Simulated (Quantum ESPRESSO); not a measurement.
The system is HfZrC2.

```
CELL_PARAMETERS angstrom
3.30630 0.00000 0.00000
0.00000 3.30630 0.00000
0.00000 0.00000 4.66789
ATOMIC_POSITIONS crystal
Hf 0.00000 0.00000 0.00000
Zr 0.50000 0.50000 0.50000
C 0.50000 0.50000 0.00000
C 0.00000 0.00000 0.50000
```

The cell comes from a database or a generator and needn't be the stable form of this composition.

```yaml
Program: Quantum ESPRESSO 7.5
Task: single point
Functional: PBE
Potentials_or_basis: SSSP 1.3 efficiency PBE
Cutoff: 816 eV
Density_cutoff: 5987 eV
k_mesh: 8 × 8 × 6
Occupations: fermi-dirac, width 0.05 eV
Spin: no spin polarisation
```

On this cell: pressure 1.0 GPa; largest force under 0.003 eV/Å; band gap on the k mesh none (metal or under the smearing width).

The same run follows on a disturbed copy (atoms moved at random, drawn with an rms of 0.05 Å):

```
CELL_PARAMETERS angstrom
3.30630 0.00000 0.00000
0.00000 3.30630 0.00000
0.00000 0.00000 4.66789
ATOMIC_POSITIONS crystal
Hf 0.01065 0.99797 0.00216
Zr 0.50687 0.50889 0.48896
C 0.49784 0.51395 0.00179
C 0.00370 0.99856 0.49784
```

Problem. What does the disturbed cell give?

Solution. The energy (extrapolated to zero smearing) moves by +11.4 meV/atom; pressure 1.6 GPa; largest force 0.925 eV/Å; band gap on the k mesh none (metal or under the smearing width).

Forces in eV/Å, atoms in the order of the input:
```
Hf  -0.287  0.354 -0.574
Zr  -0.097 -0.249  0.885
C    0.284 -0.321 -0.270
C    0.100  0.217 -0.042
```

Stress tensor (GPa, compression positive):
```
 1.52 -0.30  0.10
-0.30  1.42 -0.15
 0.10 -0.15  1.85
```

Time and hardware: of two timed runs behind this (PBE single point; inputs of 4 atoms), the shorter took 58 s of wall time and the longer 2.8 min, on one thread of Arm Neoverse V2. Launch command: `OMP_NUM_THREADS=1 pw.x -in pw.in > pw.out`. The hosts were shared, so the times are rough.
